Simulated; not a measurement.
## RbB6H6: gradients before and after relaxing the atoms

Start: a computed structure from the Materials Project (it need not be an observed phase), taken as it stands.

```cif
data_RbB6H6
_symmetry_space_group_name_H-M 'Fm-3'
_symmetry_Int_Tables_number 202
_cell_length_a 10.8797
_cell_length_b 10.8797
_cell_length_c 10.8797
_cell_angle_alpha 90.000
_cell_angle_beta 90.000
_cell_angle_gamma 90.000
loop_
_atom_site_label
_atom_site_type_symbol
_atom_site_symmetry_multiplicity
_atom_site_Wyckoff_symbol
_atom_site_fract_x
_atom_site_fract_y
_atom_site_fract_z
Rb Rb 8 c 0.2500 0.7500 0.2500
B B 48 h 0.4186 0.5000 0.8678
H H 48 h 0.6383 0.5000 0.7736
```

One atom of each set is listed; the run and its k-mesh use a cell of 26 atoms with edges of 7.69, 7.69, 7.69 Å.

Level of theory: DFT, PBE, plane waves and PAW, scalar-relativistic, 420 eV cutoff, Γ-centred 5×5×5 k-points, Fermi–Dirac smearing 0.05 eV.

The largest force at the start is 0.13 eV/Å. Relaxing the ions at fixed cell moves them by 0.008 Å at most (atom 23, H) and 0.005 Å rms. End positions:

Rb (0.2500, 0.7500, 0.2500)
B (0.4185, 0.5000, 0.8677)
H (0.6385, 0.5000, 0.7729)

| site | moved (Å) | first shell before | first shell after | V_zz before (10²¹ V/m²) | η before |
| --- | --- | --- | --- | --- | --- |
| B | 0.002 | 1 H at 1.20 Å, 5 B at 1.77–1.78 Å | 1 H at 1.20 Å, 5 B at 1.77–1.78 Å | -0.73 | 0.06 |
| H | 0.008 | 1 B at 1.20 Å | 1 B at 1.20 Å | 1.98 | 0.05 |

(1) How do the gradients change?

Results:

(1) 

| site | V_zz after | η after | change of V_zz |
| --- | --- | --- | --- |
| B | -0.71 | 0.07 | +0.02 |
| H | 1.92 | 0.05 | -0.06 |

The largest change of V_zz is on H, from 1.98 to 1.92. In per cent, |V_zz| changes by -2 on B, -3 on H (all sites that start above 0.5). Sites without a gradient aren't listed.

Cost: of two timed runs behind this (inputs of 26 atoms), the shorter needed 18 s of wall time and the longer 29 s, on one thread of Arm Neoverse V2. Launch command: `dft run input.yaml --threads 1 --pin off --max-ram 2560MiB --backend cpu --events-out ev --progress --plain --runs-dir out`. The hosts were shared, so the times are rough. The program was a development build.
